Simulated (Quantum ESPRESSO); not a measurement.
## BiO under changes of volume

One of the cells (21.630 Å³/atom); the others are scaled copies at fixed shape and fractional positions:

```xyz
2
Lattice="1.9999 1.1546 3.1223 -1.9999 1.1546 3.1223 0.0000 -2.3093 3.1223" Properties=species:S:1:pos:R:3 pbc="T T T"
Bi    0.0000    0.0000    0.0681
O     0.0000    0.0000    2.5078
```

The cell comes from a database or a generator and needn't be the stable form of this composition.

```yaml
Program: Quantum ESPRESSO 7.5
Functional: PBE
Potentials_or_basis: SSSP 1.3 efficiency PBE
Cutoff: 748 eV
Density_cutoff: 5987 eV
k_mesh: 8 × 8 × 8
Occupations: fermi-dirac, width 0.05 eV
Spin: no spin polarisation
```

```csv
volume (Å³/atom),energy over the lowest point (meV/atom),pressure (GPa),largest force (eV/Å)
20.332,?,?,?
20.765,11.34,3.8,0.004
21.197,3.26,1.9,0.006
21.630,0.00,0.2,0.015
22.063,1.07,-1.3,0.023
22.495,6.02,-2.6,0.030
22.928,14.44,-3.9,0.037
```

Problem. What does the run at 20.332 Å³/atom give?

Solution. Energy over the lowest point 24.81 meV/atom; pressure 5.9 GPa; largest force 0.015 eV/Å.

Worked out: A Birch-Murnaghan fit of order 3 (a polynomial in V^(-2/3)) to the other rows has its minimum at 21.73 Å³/atom with B0 = V·E''(V) = 78 GPa and B' = 4.6 at fixed shape and positions, which overstates the stiffness. It gives 24.85 meV/atom at 20.332 Å³/atom, against the run's 24.81, and -dE/dV = 6.1 GPa, against 5.9.

Energies are extrapolated to zero smearing.

Caveats: an odd number of electrons without spin polarisation forces a metal; a magnetic or distorted state may lie lower.

Timing: 7 timed runs behind this (PBE single point; inputs of 2 atoms) needed 38 to 46 s of wall time each (median 40 s), on one thread of Arm Neoverse V2. Launch command: `OMP_NUM_THREADS=1 pw.x -in pw.in > pw.out`. The hosts were shared, so the times are rough.
